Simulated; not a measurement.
The system is Cu3Pt.

```
CELL_PARAMETERS angstrom
3.71000 0.00000 0.00000
0.00000 3.71000 0.00000
0.00000 0.00000 3.71000
ATOMIC_POSITIONS crystal
Pt 0.00000 0.00000 0.00000
Cu 0.50000 0.50000 0.00000
Cu 0.50000 0.00000 0.50000
Cu 0.00000 0.50000 0.50000
```

Below is the output of the program for this cell. Logs are shortened: lines on timing, memory, paths and dates and some standing lists are left out, and cuts for length are marked.

```text
Warning: RAYON_NUM_THREADS=2 ignored (pool sized by the plan → 2); use --threads N
LAPW: plane waves up to 8.432 Å⁻¹, error target 2.0e-3 eV per atom; small_component_spin mean_spin; Cu in spheres of 1.282 Å, 19 of its electrons in bands, Dirac shells []; Pt in spheres of 1.342 Å, 42 of its electrons in bands, Dirac shells [] (how accurate: hamiltonian.pseudopotentials.lapw.basis_error, Limitations)
Engine: dft, aarch64-unknown-linux-gnu
Pseudopotentials: kind: all_electron
Pseudopotential: Pt, LAPW, valence charge 42, lapw/all_electron/scalar/gaussian/Pt, Koelling and Harmon's equation, gaussian nucleus
Pseudopotential: Cu, LAPW, valence charge 19, lapw/all_electron/scalar/gaussian/Cu, Koelling and Harmon's equation, gaussian nucleus
Functional definition: SPW92
  exchange = slater_x
  correlation = pw_c
Crystal: 4 atoms, lattice volume = 51.065 Å³
[... 41 lines left out ...]
  E_atoms      = -635552.456777  (free atoms, spherical and without spin; not in F)
  Σ components = -635574.652410   (vs F -635574.652410, Δ=0.00e0)
  Basis errors (estimates in eV, not in F): energy 4.4e-4 per atom: plane waves 4.0e-4 (2.1e-4 summed), levels above the bands 1.1e-119, relativity 6.4e-9, radial functions 3.7e-5, core shells 3.0e-7; eigenvalues (radial functions only) 1.9e-6; not estimated: angular momenta, meshes, grids; target (lapw.basis_error) 2.0e-3; muffin-tin radii Cu 1.282 Å, Pt 1.342 Å
--- Forces (eV/Å), atoms counted from 1 ---
  atom   1  Pt    -0.00000000    -0.00000000    -0.00000000
  atom   2  Cu    -0.00000000    -0.00000000    -0.00000000
  atom   3  Cu    -0.00000000    -0.00000000     0.00000000
  atom   4  Cu     0.00000000     0.00000000     0.00000000
  max |Σ_I F_I| component: 2.56e-30 eV/Å
--- Stress (GPa, compression-positive) ---
      -12.004762       0.000000       0.000000
        0.000000     -12.004762       0.000000
        0.000000       0.000000     -12.004762
  P = ⅓ Tr σ = -12.0048 GPa (-120.048 kbar)
--- Band table (eV; the first three rows and the last of 20) ---
  k-point 0: bands = ["-283.1093", "-283.1093", "-283.1093", "-283.0967", "-283.0967", "-92.0675", "-92.0575", "-92.0575", "-78.7335", "-49.9163", "-49.9163", "-49.9163", "-49.8802", "-49.8802", "-49.8802", "-49.8610", "-49.8610", "-49.8610", "-47.3267", "-47.3178", "-47.3178", "-47.3178", "-47.3104", "-47.3104", "-47.3104", "-32.8625", "-32.8625", "-32.8625", "9.9971", "13.8217", "13.8217", "14.6698", "14.6698", "14.6698", "14.8880", "16.5526", "16.5526", "16.5526", "17.4551", "17.4551", "17.9157", "18.0454", "18.0454", "18.0454", "18.5928", "18.5928", "19.1461", "19.1461", "19.1461", "21.0882", "21.0882", "21.0882", "26.3681", "28.0124", "28.0124", "30.7919", "30.7919", "30.7919", "33.2265", "33.2265"]
  k-point 1: bands = ["-283.1093", "-283.1093", "-283.1093", "-283.0967", "-283.0967", "-92.0671", "-92.0579", "-92.0575", "-78.7335", "-49.9148", "-49.9148", "-49.9136", "-49.8806", "-49.8806", "-49.8802", "-49.8638", "-49.8621", "-49.8621", "-47.3267", "-47.3178", "-47.3178", "-47.3178", "-47.3104", "-47.3104", "-47.3104", "-32.8641", "-32.8625", "-32.8625", "10.2515", "13.9286", "13.9420", "14.7421", "14.7588", "14.7588", "14.9559", "16.4707", "16.6168", "16.6168", "17.3858", "17.4773", "17.7774", "17.7774", "17.8499", "18.0455", "18.4221", "18.5077", "18.6448", "18.6448", "19.1366", "19.9949", "21.9246", "21.9246", "26.8311", "27.7490", "29.1433", "30.6423", "30.6423", "30.6783", "32.0412", "32.8442"]
  k-point 2: bands = ["-283.1093", "-283.1093", "-283.1093", "-283.0967", "-283.0967", "-92.0659", "-92.0591", "-92.0575", "-78.7334", "-49.9109", "-49.9109", "-49.9061", "-49.8819", "-49.8819", "-49.8804", "-49.8715", "-49.8646", "-49.8646", "-47.3267", "-47.3178", "-47.3178", "-47.3178", "-47.3104", "-47.3104", "-47.3104", "-32.8676", "-32.8626", "-32.8626", "10.9825", "14.0191", "14.2488", "14.9377", "15.0226", "15.0226", "15.1814", "16.2526", "16.8064", "16.8064", "17.0627", "17.0627", "17.2001", "17.5187", "17.6580", "17.7732", "18.0459", "18.0545", "18.0545", "18.3268", "18.5170", "19.1163", "23.4901", "23.4901", "27.1727", "27.2088", "29.3047", "29.3047", "29.9691", "30.5101", "32.3190", "33.5468"]
  k-point 19: bands = ["-283.1093", "-283.1093", "-283.1093", "-283.0967", "-283.0967", "-92.0611", "-92.0606", "-92.0606", "-78.7333", "-49.9337", "-49.9067", "-49.9065", "-49.9065", "-49.8680", "-49.8680", "-49.8619", "-49.8619", "-49.8619", "-47.3267", "-47.3178", "-47.3178", "-47.3178", "-47.3104", "-47.3104", "-47.3104", "-32.8683", "-32.8681", "-32.8681", "13.6851", "13.8051", "13.8051", "14.4229", "16.2358", "16.2358", "16.4528", "16.5691", "16.5691", "16.5925", "16.5925", "16.6595", "17.5025", "17.5170", "17.5170", "17.9248", "18.0302", "18.2712", "18.2712", "18.4866", "18.4866", "19.5435", "19.6890", "19.6890", "23.4190", "24.7697", "24.7697", "25.4975", "37.3060", "37.3060", "37.5737", "38.2017"]
```

Write the input and the command behind it.

Band structure with LDA, no spin polarisation. The files as run (others can give the same):

input.yaml
```yaml
crystal:
  lattice:
    - [3.71, 0.0, 0.0]
    - [0.0, 3.71, 0.0]
    - [0.0, 0.0, 3.71]
  atoms:
    - { symbol: Pt, position: [0.0, 0.0, 0.0] }
    - { symbol: Cu, position: [0.5, 0.5, 0.0] }
    - { symbol: Cu, position: [0.5, 0.0, 0.5] }
    - { symbol: Cu, position: [0.0, 0.5, 0.5] }
kpoints:
  mp_grid: { grid: [7, 7, 7] }
  band_path:
    path:
      - [0.0, 0.0, 0.0]
      - [0.0, 0.5, 0.0]
      - [0.5, 0.5, 0.0]
      - [0.0, 0.0, 0.0]
      - [0.5, 0.5, 0.5]
      - [0.0, 0.5, 0.0]
    npoints: 8
scf:
  occupations: { method: fermi_dirac, width: 0.05 }
hamiltonian:
  xc: lda
  pseudopotentials: { kind: all_electron, lapw: { basis_error: 0.002 } }
output:
  forces: true
  stress: true
  eigenvalues: true
```

Potentials or basis: all-electron LAPW, scalar-relativistic.
The run is started by
```console
$ dft run input.yaml --threads 2 --pin off --max-ram 8192MiB --backend cpu --events-out ev --progress --plain --runs-dir out
```

Caveat: spin-orbit coupling is left out, which moves the levels of the heavy elements.

Time and hardware: the LDA band structure behind this (4 atoms in its input) took 19 s (wall time) on 2 threads of Arm Neoverse V2, with a peak memory of 0.42 GiB. The host was shared with other jobs. The program was a development build.
